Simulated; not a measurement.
**³³S NMR of the central transition in Ba4Zr3S10**

Cell: a computed structure from the Materials Project (it need not be an observed phase).

Space group I4/mmm (No. 139); a = 5.0489, c = 35.9262 Å.

| site | Wyckoff | site symmetry | x | y | z |
| --- | --- | --- | --- | --- | --- |
| Ba1 | 4e | 4mm | 0.0000 | 0.0000 | 0.4326 |
| Ba3 | 4e | 4mm | 0.0000 | 0.0000 | 0.3003 |
| Zr5 | 2a | 4/mmm | 0.0000 | 0.0000 | 0.0000 |
| Zr6 | 4e | 4mm | 0.0000 | 0.0000 | 0.8568 |
| S8 | 8g | 2mm. | 0.5000 | 0.0000 | 0.3606 |
| S12 | 4c | mmm. | 0.0000 | 0.5000 | 0.0000 |
| S14 | 4e | 4mm | 0.0000 | 0.0000 | 0.2131 |
| S15 | 4e | 4mm | 0.0000 | 0.0000 | 0.9295 |

One atom of each set is listed; the run and its k-mesh use a cell of 17 atoms with edges of 18.31, 18.31, 18.31 Å.

All values are calculated (DFT, PBE, plane waves and PAW, scalar-relativistic, 420 eV cutoff, Γ-centred 8×8×8 k-points, Fermi–Dirac smearing 0.02 eV), not measured.

³³S has I = 3/2 and Q = -69.40 mb (Pyykkö 2018); at 35.2 T its Larmor frequency is ν₀ = 115.2 MHz. Only the quadrupole interaction is simulated: positions count from each site's isotropic chemical shift, and J coupling is left out, as are shift anisotropy and dipolar coupling, which fast spinning averages.

Question: Simulate the second-order pattern (fast magic-angle spinning, Gaussian broadening 0.2 kHz) of site S14 (1 Zr at 2.51 Å; also 1 Ba at 3.13 Å).

Answer: The calculation gives C_Q = 2.74 MHz and η = 0.00, so ν_Q = 1.37 MHz and the centre of gravity lies at -14.2 ppm (-1.63 kHz).

(offset (kHz), height): (-4.247, 0), (-4.122, 2), (-3.997, 5), (-3.872, 6), (-3.746, 6), (-3.621, 6), (-3.496, 6), (-3.371, 6), (-3.246, 6), (-3.121, 7), (-2.996, 7), (-2.871, 7), (-2.746, 11), (-2.621, 43), (-2.496, 81), (-2.371, 67), (-2.246, 52), (-2.121, 46), (-1.996, 43), (-1.871, 41), (-1.746, 40), (-1.621, 40), (-1.496, 41), (-1.370, 42), (-1.245, 44), (-1.120, 48), (-0.995, 53), (-0.870, 64), (-0.745, 89), (-0.620, 100), (-0.495, 39), (-0.370, 3)

An axis of threefold or higher order runs through S14, so V_zz lies along it and η is zero.

Without spin–orbit coupling (the program notes it for Zr) the gradients can shift by some per cent, and by up to a factor of two, as the program warns. With a gap of 0.5 eV on this mesh, the gradients can still move by some per cent as the k-mesh gets denser.

The run behind this (17 atoms in its input) needed 2.4 min on one thread of Intel Xeon Gold 6455B (Sapphire Rapids). Command: `dft run input.yaml --threads 1 --pin off --max-ram 3072MiB --backend cpu --events-out ev --progress --plain --runs-dir out`. The host was shared, and the program was a development build.
